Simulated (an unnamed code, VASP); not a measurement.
**GaAs in VASP and in the unnamed code**

The input INCAR:

```
PREC = Accurate ; ENCUT = 520
EDIFF = 1E-7 ; ISMEAR = -1
SIGMA = 0.05 ; LREAL = False
LASPH = True ; NELM = 80
ALGO = Normal ; ISIF = 2
LWAVE = False ; LCHARG = False
GGA = PE ; NBANDS = 16
```

Contents of KPOINTS:

```
regular mesh
0
Gamma
  10 10 10
```

Contents of POSCAR:

```
GaAs
1.0
   -2.5106596606      2.6663356557      1.5043725171
    2.5106596606     -2.6663356557      1.5043725171
    2.5106596606      2.6663356557     -1.5043725171
As Ga
1 1
Direct
    0.9524160000      0.9524160000      0.0000000000
    0.6020630000      0.1020630000      0.5000000000
```

input.yaml

```yaml
crystal:
  lattice:
    - [-2.5106596606, 2.6663356557, 1.5043725171]
    - [2.5106596606, -2.6663356557, 1.5043725171]
    - [2.5106596606, 2.6663356557, -1.5043725171]
  atoms:
    - { symbol: As, position: [0.952416, 0.952416, 0.0] }
    - { symbol: Ga, position: [0.602063, 0.102063, 0.5] }
hamiltonian:
  xc: pbe
  pseudopotentials: { kind: paw }
kpoints:
  mp_grid: { grid: [10, 10, 10] }
scf:
  occupations: { method: fermi_dirac, width: 0.05 }
output:
  forces: true
  stress: true
  eigenvalues: true
```

Change from the starting cell: volume scaled by 1.04.

Alike in both runs: task single point; functional PBE; k mesh 10 × 10 × 10; occupations fermi-dirac, width 0.05 eV; no spin polarisation.

|  | VASP | unnamed code |
| --- | --- | --- |
| version | VASP 6.6.1 | unnamed code |
| potentials or method | VASP PAW PBE potentials, release 64 (As, Ga_d) | unnamed-code PAW |
| plane-wave cutoff (eV) | 520 | 420 |
| valence electrons in the cell | 18 | 28 |

VASP gave:

* gap on the k mesh at the Fermi level (eV): none
* pressure (GPa): -2.3
* largest component of the traceless stress (GPa): 0.65
* rms of the force components (eV/Å): 0.011

Task: What did the unnamed code give for the same quantities?

Result: gap on the k mesh at the Fermi level (eV): none; pressure (GPa): -2.4; largest component of the traceless stress (GPa): 0.68; rms of the force components (eV/Å): 0.012.

Atom by atom the forces differ by 0.001 eV/Å (rms over components). A gap of «none» marks a metal or a gap that the smearing closes. The functional is the same, so the differences come from potentials, cutoffs and numerics. The two sets of potentials don't hold the same shells in valence.

Cost of the runs:

|  | VASP | unnamed code |
| --- | --- | --- |
| wall time | not given | 5 s |
| run on | 1 core | 2 threads |
| processor | Intel Xeon Platinum 8488C (Sapphire Rapids) | Arm Neoverse V2 |
| launch command | `mpirun -np 1 vasp_std > vasp.out` | `dft run input.yaml --threads 2 --pin off --max-ram 5120MiB --backend cpu --events-out ev --progress --plain --runs-dir out` |

Each time is that of a single run on a shared host, so it is rough. A time includes anything else that the run computed. The unnamed code was a development build.
